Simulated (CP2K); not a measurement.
NaTiO2 under changes of volume

One of the cells (10.613 Å³/atom); the others are scaled copies at fixed shape and fractional positions:

```
CELL_PARAMETERS angstrom
5.67240 0.00000 0.00000
4.87210 2.90496 0.00000
4.87210 1.34224 2.57627
ATOMIC_POSITIONS crystal
Ti 0.50000 0.50000 0.50000
Na 0.00000 0.00000 0.00000
O 0.23620 0.23620 0.23620
O 0.76380 0.76380 0.76380
```

The cell comes from a database or a generator and needn't be the stable form of this composition.

| Quantity | Value |
| --- | --- |
| Program | CP2K 2026.2 |
| Functional | PBEsol |
| Potentials or basis | POTENTIAL_UZH Ti GTH-PBE-q12, Na GTH-PBE-q9, O GTH-PBE-q6; TZVP-MOLOPT-PBE-GTH basis |
| Density cutoff | 18368 eV |
| k mesh | 10 × 10 × 10 |
| Occupations | fermi-dirac, width 0.05 eV |
| Spin | no spin polarisation |

| volume (Å³/atom) | energy over the lowest point (meV/atom) | pressure (GPa) | largest force (eV/Å) |
| --- | --- | --- | --- |
| 9.976 | 12.63 | 8.9 | 0.675 |
| 10.188 | 3.70 | 4.7 | 0.449 |
| 10.401 | 0.00 | 1.0 | 0.241 |
| 10.613 | ? | ? | ? |
| 10.825 | 6.26 | -5.3 | 0.130 |
| 11.038 | 15.22 | -8.0 | 0.296 |
| 11.250 | 27.55 | -10.4 | 0.449 |

Q: What does the run at 10.613 Å³/atom give?

A: Energy over the lowest point 0.98 meV/atom; pressure -2.3 GPa; largest force 0.048 eV/Å.

Worked out: A Birch-Murnaghan fit of order 3 (a polynomial in V^(-2/3)) to the other rows has its minimum at 10.46 Å³/atom with B0 = V·E''(V) = 169 GPa and B' = 4.6 at fixed shape and positions, which overstates the stiffness. It gives 1.03 meV/atom at 10.613 Å³/atom, against the run's 0.98, and -dE/dV = -2.4 GPa, against -2.3.

Energies are extrapolated to zero smearing.

Caveats: the potentials were made for another functional, which shifts forces and pressure; the basis of atomic orbitals isn't converged, which shifts pressures, moduli and gaps; an odd number of electrons without spin polarisation forces a metal; a magnetic or distorted state may lie lower.

Timing: 7 timed runs behind this (PBEsol single point; inputs of 4 atoms) needed 2.9 to 3.2 min of wall time each (median 3 min), on 3 MPI ranks of Intel Xeon Platinum 8488C (Sapphire Rapids). Launch command: `OMP_NUM_THREADS=1 mpirun -n 3 cp2k.psmp -i natio2_eos.inp -o natio2_eos.out`. The hosts were shared with other jobs.
